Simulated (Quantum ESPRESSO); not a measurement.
# NiHg under changes of volume

One of the cells (13.980 Å³/atom); the others are scaled copies at fixed shape and fractional positions:

```xyz
2
Lattice="2.9840 0.0000 0.0000 0.0000 2.9840 0.0000 0.0000 0.0000 3.1400" Properties=species:S:1:pos:R:3 pbc="T T T"
Hg    0.0000    0.0000    0.0000
Ni    1.4920    1.4920    1.5700
```

```yaml
Program: Quantum ESPRESSO 7.5
Functional: PBE
Potentials_or_basis: SSSP 1.3 efficiency PBE
Cutoff: 816 eV
Density_cutoff: 5987 eV
k_mesh: 9 × 9 × 9
Occupations: fermi-dirac, width 0.05 eV
Spin: collinear spin, ferromagnetic start
Starting_moments: "[0.0, 1.0] μB"
```

```tsv
volume (Å³/atom)	energy over the lowest point (meV/atom)	pressure (GPa)
13.141	193.72	33.0
13.420	?	?
13.700	97.82	22.2
13.980	62.96	17.7
14.259	35.57	13.7
14.539	14.82	10.1
14.818	0.00	6.9
```

Question: What does the run at 13.420 Å³/atom give?

Answer: Energy over the lowest point 141.06 meV/atom; pressure 27.3 GPa.

Worked out: A Birch-Murnaghan fit of order 3 (a polynomial in V^(-2/3)) to the other rows has no minimum within the range. It gives 141.15 meV/atom at 13.420 Å³/atom, against the run's 141.06, and -dE/dV = 27.4 GPa, against 27.3.

Energies are extrapolated to zero smearing.

Time and hardware: 7 timed runs behind this (PBE single point; inputs of 2 atoms) took 76 to 83 s of wall time each (median 80 s), on 2 MPI ranks of Arm Neoverse V1. Launch command: `OMP_NUM_THREADS=1 mpirun -n 2 pw.x -nk 2 -in pw.in > pw.out`. The hosts were shared with other jobs, which can slow a run.
